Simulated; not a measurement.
A 4-atom cell of SrAlSiH (P3m1) from a materials database, relaxed with r2SCAN. Space group P3m1 (No. 156), trigonal; a = 4.219 Å, c = 4.967 Å in the conventional setting, 19.14 Å³ an atom. Sr is surrounded by 3 H at 2.50 Å and 6 Si at 3.30–3.67 Å; Al is surrounded by 1 H at 1.74 Å and 3 Si at 2.48 Å; Si is surrounded by 3 Al at 2.48 Å and 6 Sr at 3.30–3.67 Å; H is surrounded by 1 Al at 1.74 Å and 3 Sr at 2.50 Å.

```cif
data_structure
_symmetry_space_group_name_H-M 'P 1'
_symmetry_Int_Tables_number 1
_cell_length_a 4.2187
_cell_length_b 4.2187
_cell_length_c 4.9668
_cell_angle_alpha 90.000
_cell_angle_beta 90.000
_cell_angle_gamma 120.000
_cell_volume 76.55
loop_
_atom_site_label
_atom_site_type_symbol
_atom_site_fract_x
_atom_site_fract_y
_atom_site_fract_z
_atom_site_occupancy
Sr1 Sr 0.00000 0.00000 0.00041 1
Al1 Al 0.66667 0.33333 0.45946 1
Si1 Si 0.33333 0.66667 0.55311 1
H1 H 0.66667 0.33333 0.11002 1
```

The questions ask for values computed with a plane-wave code on this geometry. Non-magnetic throughout; all numbers are computed.

Given (12×12×6 mesh): With r2SCAN the valence top lies at A–L (0.04 of the way from A) and the conduction bottom at M, 0.89 eV higher; the smallest vertical gap, at M, is 1.49 eV.

**Question.** What does LDA give for the gap (12×12×6 mesh)?

**Answer.** The LDA gap is indirect, 0.56 eV (A–L (0.04 of the way from A) to k = (0, 0.417, 1/6)), below the direct gap of 1.25 eV at M. The gap differs by -0.33 eV from r2SCAN's.

**Question.** How does the gap change from r2SCAN to PBE+SOC (12×12×6)?

**Answer.** With PBE+SOC the valence top lies at A–L (0.04 of the way from A) and the conduction bottom at M, 0.66 eV higher; the smallest vertical gap, at M, is 1.29 eV. The gap differs by -0.23 eV from r2SCAN's.

**Question.** What are ε∞ and the Born charges with r2SCAN?

**Answer.** The clamped-ion dielectric constant comes out as 12.07 along x and y, 9.74 along z. Born charges, averaged over directions: Sr +2.23, Al +1.86, Si -2.63, H -1.45 e.

**Question.** What fraction of exact exchange does the dielectric-dependent hybrid take (1/ε∞ of PBE, averaged over directions)?

**Answer.** 0.076.

Only the levels marked +SOC include spin-orbit coupling.

Where an edge lies off the special points, it is a point of the mesh or the k point where a search put PBE's edge or least direct gap, reused for the other functionals, whose own edges may lie a little apart.

Coordinates of k points refer to the reciprocal vectors of the primitive cell of the runs.

The meshes of the hybrids are coarse, so their gaps aren't converged to the digits shown.

PBE's own run along the path (0.67 eV) came before the search for the edges and missed one, so it isn't listed.

Time and hardware: 9 timed runs behind this (inputs of 4 atoms) took 8.7 s to 2.7 min of wall time each (median 28 s), on 2 threads of Arm Neoverse V1. For example: LDA single point, 8.7 s; PBE band structure, 9.8 s; PBE relaxation, 12 s; r2SCAN single point, 19 s; r2SCAN relaxation, 28 s. Launch command: `dft run input.yaml --threads 2 --pin off --max-ram 2211MiB --backend cpu --events-out ev --progress --plain --runs-dir out`. The times give a sense of scale, and aren't a controlled comparison. The hosts were shared, so the times are rough. The program was a development build.
